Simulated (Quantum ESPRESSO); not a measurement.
## LuAs: single point with PBEsol

LuAs:

```
Lu As
1.0
     0.00000    2.83819    2.83819
     2.83819    0.00000    2.83819
     2.83819    2.83819    0.00000
Lu As
1 1
Cartesian
  2.8381 2.8342 2.8276
  -0.0785 0.0058 -0.0388
```

The cell is a database's computed one.

The cell isn't the ideal one: atoms moved at random, drawn with an rms of 0.05 Å.

```json
{
  "Program": "Quantum ESPRESSO 7.5",
  "Task": "single point",
  "Functional": "PBEsol",
  "Potentials or basis": "PseudoDojo 0.4.1 SR PBEsol standard",
  "Cutoff": "1361 eV",
  "Density cutoff": "5442 eV",
  "k mesh": "8 × 8 × 8",
  "Occupations": "fermi-dirac, width 0.05 eV",
  "Spin": "no spin polarisation"
}
```

| Item | Value |
| --- | --- |
| Largest force | 0.442 eV/Å |
| Band gap on the k mesh | none (metal or under the smearing width) |

Forces in eV/Å, atoms in the order of the input:
```
Lu  -0.414  0.050 -0.145
As   0.414 -0.050  0.145
```

Levels at points of the mesh, in eV from the Fermi level:
```tsv
k point	band 16	band 17	band 18	band 19	band 20	band 21	band 22	band 23	band 24	band 25
(0.00, 0.00, 0.00)	-4.59	-4.59	0.64	0.65	0.67	1.58	1.68	1.70	2.51	2.59
(0.00, 0.00, -0.50)	-4.59	-4.59	-4.57	-2.01	-2.00	3.76	4.24	4.25	4.27	7.32
(0.00, -0.50, -0.50)	-4.60	-4.60	-3.21	-0.80	-0.77	-0.42	2.89	3.68	5.14	5.14
(0.50, 0.50, 0.50)	-4.59	-4.59	-4.57	-2.01	-2.01	3.77	4.24	4.25	4.28	7.34
(-0.50, 0.00, 0.00)	-4.59	-4.59	-4.57	-2.01	-2.00	3.76	4.24	4.25	4.27	7.33
(0.00, -0.50, 0.00)	-4.59	-4.59	-4.57	-2.01	-2.01	3.78	4.24	4.25	4.28	7.35
(-0.50, 0.00, -0.50)	-4.60	-4.60	-3.21	-0.94	-0.77	-0.27	2.89	3.69	5.14	5.15
(-0.50, -0.50, 0.00)	-4.60	-4.60	-3.21	-0.93	-0.77	-0.29	2.89	3.69	5.14	5.15
```

Wall time 7 min on 2 MPI ranks on Arm Neoverse V1, on a shared host, peak memory 0.74 GiB a rank.

 The run has no spin-orbit coupling, so splittings on Lu are missing.
